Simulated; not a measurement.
A run of the program:

Contents of input:

```
crystal:
  lattice:
    - [2.538121, 0.0, 0.0]
    - [0.0, 2.538121, 0.0]
    - [0.0, 0.0, 2.538121]
  atoms:
    - { symbol: O, position: [0.0, 0.0, 0.0] }
    - { symbol: Li, position: [0.5, 0.5, 0.5] }
hamiltonian:
  xc: { exchange: pbe, correlation: pbe, exx: { coeff: 0.1, omega: 0.2 } }
  pseudopotentials: { kind: paw }
kpoints:
  mp_grid: { grid: [5, 5, 5] }
scf:
  occupations: { method: fermi_dirac, width: 0.05 }
output:
  forces: true
  stress: true
  eigenvalues: true
```

Hardware: 1 × NVIDIA H100 80GB HBM3 with 2 threads of AMD EPYC 7R13 Processor (Zen 3) (shared host).

Problem. How long does it take, and how much memory?

Solution. Run time: 5.9 s on 1 × NVIDIA H100 80GB HBM3 with 2 threads of AMD EPYC 7R13 Processor (Zen 3), with other jobs on the host, peak memory 1.2 GiB. Counts: scf iterations 15, plane waves 305, k points 10, bands 9.
